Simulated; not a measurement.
# SO₂

Method: PBE, scalar-relativistic; no spin polarisation; PAW, 420 eV, Γ-centred 6×6×6 mesh, 0.05 eV Gaussian smearing. The datasets are the program's generated set soft_2.

```cif
data_structure
_symmetry_space_group_name_H-M 'Aea2'
_symmetry_Int_Tables_number 41
_cell_length_a 6.4528
_cell_length_b 6.2270
_cell_length_c 6.7268
_cell_angle_alpha 90.000
_cell_angle_beta 90.000
_cell_angle_gamma 90.000
_cell_volume 270.29
loop_
_atom_site_label
_atom_site_type_symbol
_atom_site_symmetry_multiplicity
_atom_site_Wyckoff_symbol
_atom_site_fract_x
_atom_site_fract_y
_atom_site_fract_z
_atom_site_occupancy
S1 S 4 a 0.00000 0.50000 0.50387 1
O1 O 8 b 0.13143 0.14642 0.11607 1
```

The chain of runs began from a measured cell (COD), expanded in volume. The relaxation kept the space group but changed the cell's proportions, one axis by 3 % at equal volume, so the results may not describe the measured structure. The database's entry of this formula in the relaxed cell's space group, Aea2, has axes of 5.940 × 6.070 × 6.140 Å and 18.45 Å³/atom (1952), the relaxed one 6.227 × 6.453 × 6.727 Å and 22.52.

Task: Which orbitals make up the states within about 0.6 eV of each band edge?

Result: Valence edge: O 2p 73 %, S 3s 16 %, S 3p 10 %. Conduction edge: S 3p 53 %, O 2p 47 %. Shares are among the projected shells; the gap is 2.97 eV.

Density of states (tetrahedra, averaged over 0.3 eV; states/eV per cell of 6 atoms; energy in eV from the Fermi level):

```
E (eV)   DOS
 -6.40   5.9
 -6.10  11.4
 -5.80  12.7
 -5.50  10.0
 -5.20   0.0
 -4.90   0.0
 -4.60   0.0
 -4.30   0.0
 -4.00   0.0
 -3.70   0.0
 -3.40   1.9
 -3.10  10.1
 -2.80   1.3
 -2.50  13.2
 -2.20   0.7
 -1.90   9.2
 -1.60   3.5
 -1.30   0.0
 -1.00   0.0
 -0.70   0.0
 -0.40   0.0
 -0.10   0.0
  0.20   0.0
  0.50   0.0
  0.80   0.0
  1.10   0.0
  1.40   0.4
  1.70  10.4
  2.00   2.6
  2.30   0.0
  2.60   0.0
  2.90   0.0
  3.20   0.0
  3.50   0.0
  3.80   0.0
  4.10   0.0
```

Semilocal functionals underestimate band gaps, commonly by a third or more. The structure is built of weakly bound units, and this functional has no dispersion term, so their spacing and all that hangs on it (volume, the soft elastic constants, low modes, dielectric constants) are poorly given.

The PBE single point behind this (6 atoms in its input) took 38 s (wall time) on 4 threads of Arm Neoverse V2, with a peak memory of 0.67 GiB. Command: `dft run input.yaml --threads 4 --pin off --max-ram 7168MiB --backend cpu --events-out ev --progress --plain --runs-dir out`. The host was shared with other jobs. The program was a development build.
